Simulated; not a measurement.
The system is Cu3N.

```
CELL_PARAMETERS angstrom
3.80700 0.00000 0.00000
0.00000 3.80700 0.00000
0.00000 0.00000 3.80700
ATOMIC_POSITIONS crystal
Cu 0.00000 0.00000 0.50000
Cu 0.00000 0.50000 0.00000
Cu 0.50000 0.00000 0.00000
N 0.00000 0.00000 0.00000
```

Base run:

```yaml
Program: an electronic-structure code
Functional: HSE06
Potentials_or_basis: built-in PAW
Cutoff: "420 eV (not typed: the program's choice for these potentials)"
k_mesh: 6 × 6 × 6
Occupations: fermi-dirac, width 0.05 eV
Spin: no spin polarisation
```

Its results: band gap on the k mesh 0.93 eV, indirect (least direct gap 1.70 eV); pressure 1.1 GPa.

**Question.** The run is repeated on the same cell with these changes: functional from HSE06 to PBE0. What comes out?

**Answer.** Band gap on the k mesh 1.55 eV, indirect (least direct gap 2.34 eV); pressure 1.1 GPa.

Caveats: the PAW data sets come from PBE, with cores solved anew for the run's functional, which leaves a small shift of forces and pressure; the thresholds are loose for stress.

Wall time of the runs with 4 atoms in the input: HSE06 band structure, 69 s; PBE0 band structure, 98 s. They ran on one NVIDIA H100 GPU, with 2 threads of AMD EPYC 7R13 (Zen 3). The times give a sense of scale, and aren't a controlled comparison. The hosts were shared, and the program was a development build.
